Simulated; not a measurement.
# BBr3: what symmetry allows forces and stress to be

```xyz
8
Lattice="6.3042 0.0000 0.0000 -3.1521 5.4596 0.0000 0.0000 0.0000 6.6096" Properties=species:S:1:pos:R:3 pbc="T T T"
B     0.0000    3.6398    1.5366
B     3.1521    1.8199    4.6255
Br   -0.6565    1.7753    1.6632
Br    4.0363    0.3052    5.0956
Br    1.9429    4.0034    1.6632
Br    4.0218    3.3430    5.0956
Br   -1.2864    5.1405    1.6632
Br    1.3982    1.8115    5.0956
```

Theory: DFT PBE+D3(BJ), scalar-relativistic, plane waves, PAW.

Settings: cutoff 420 eV, Γ-centred mesh 6×6×4 on the computed 8-atom cell, Gaussian smearing of 0.02 eV; no spin polarisation.

This distorted cell has space group P3, with 3 operations.

Without a calculation: in which directions can each atom feel a force?

A force must be left unchanged by every operation that keeps its atom in place, so it lies in the space that those operations leave fixed. Atoms that the group maps onto each other feel forces of one size.
```csv
atom,site symmetry,operations at the site,equivalent to atom,allowed force (Cartesian)
B1,3..,3,1,"along (0.00, 0.00, 1.00)"
B2,3..,3,2,"along (0.00, 0.00, 1.00)"
Br3,1,1,3,any direction
Br4,1,1,4,any direction
Br5,1,1,3,any direction
Br6,1,1,4,any direction
Br7,1,1,3,any direction
Br8,1,1,4,any direction
```

That leaves 8 independent force components of 24, tied by 1 condition that the forces sum to zero, so 7 remain. A relaxation in this cell that keeps the symmetry moves the atoms in these directions alone.

And the stress tensor?

It must be invariant under the point group, which leaves 2 independent components: yz, xz, xy vanish; xx = yy.

Do the computed values obey this?

Yes. Forces (eV/Å):
```
B1   0.000  0.000  0.812
B2   0.000  0.000  1.181
Br3  0.234  1.556 -0.219
Br4  1.647 -2.778 -0.445
Br5 -1.465 -0.576 -0.219
Br6  1.582  2.815 -0.445
Br7  1.231 -0.981 -0.219
Br8 -3.229 -0.038 -0.445
```

Stress (GPa, compression positive, xx yy zz yz xz xy): 4.38 4.38 -0.11 0.00 0.00 0.00. The program imposes the same operations on density, forces and stress, so this confirms the analysis and is no independent test of the calculation.

Cost: 1 run of about 0.27 core-minutes, on Arm Neoverse V1 (shared hosts).